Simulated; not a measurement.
# Fe: the effect of functional

Crystal: Fe.

```
Fe
1.0
    -1.46199    1.46199    1.46199
     1.46199   -1.46199    1.46199
     1.46199    1.46199   -1.46199
Fe
1
Direct
  0.00000 0.00000 0.00000
```

The cell isn't the ideal one: volume scaled by 1.04.

Alike in all runs:

* Program: an electronic-structure code
* Task: single point
* Potentials or basis: all-electron LAPW, scalar-relativistic
* Cutoff: 294 eV (chosen from the basis error)
* Basis error allowed: 0.001 eV/atom
* k mesh: 13 × 13 × 13
* Occupations: fermi-dirac, width 0.05 eV
* Spin: collinear spin, ferromagnetic start
* Starting moments: [3.0] μB

```csv
functional,pressure (GPa),moment (μB)
LDA,-28.8,2.33
PBEsol,-21.1,2.39
r2SCAN,?,?
```

What does the run with functional r2SCAN give?

Pressure -10.3 GPa; moment 2.67 μB.

Runs at the PBE level aren't shown here.

Wall-clock times: LDA single point, 6.4 s; PBEsol single point, 9.2 s; r2SCAN single point, 15 s. They ran on 2 threads of Arm Neoverse V1. Each time covers all that its run computed. The hosts were shared with other jobs. The program was a development build.
